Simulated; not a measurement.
The system is NaGdSe2.

```xyz
4
Lattice="2.0854 1.2040 6.9123 -2.0854 1.2040 6.9123 0.0000 -2.4080 6.9123" Properties=species:S:1:pos:R:3 pbc="T T T"
Gd    0.0000    0.0000    0.0000
Se    0.0000    0.0000    5.2976
Se    0.0000    0.0000   15.4394
Na    0.0000    0.0000   10.3685
```

The cell comes from a database or a generator and needn't be the stable form of this composition.

Program: an electronic-structure code. Alike in all runs: task band structure; potentials or basis all-electron LAPW, scalar-relativistic; spin collinear, ferromagnetic start; cell as given; k mesh 8 × 8 × 8; cutoff (eV) 206; smearing fermi-dirac 0.05 eV; basis error allowed 0.002 eV/atom.

Task: Order these runs on this cell by their pressure, lowest first.
A. level r2SCAN
B. level LDA
C. level PBEsol

Result: B (-3.3 GPa), C (-1.4 GPa), A (0.1 GPa).

Caveats: an open f shell can end in a state above the lowest; a cell with one magnetic atom can't hold antiferromagnetic order, which such compounds often take.

Runs at the PBE level aren't shown here.

Wall times with 4 atoms in the input: LDA band structure, 49 s; PBEsol band structure, 52 s; r2SCAN band structure, 59 s. They ran on 4 threads of Intel Xeon at 2.7 GHz. This isn't a like-for-like benchmark. The hosts were shared, so the times are rough. The program was a development build.
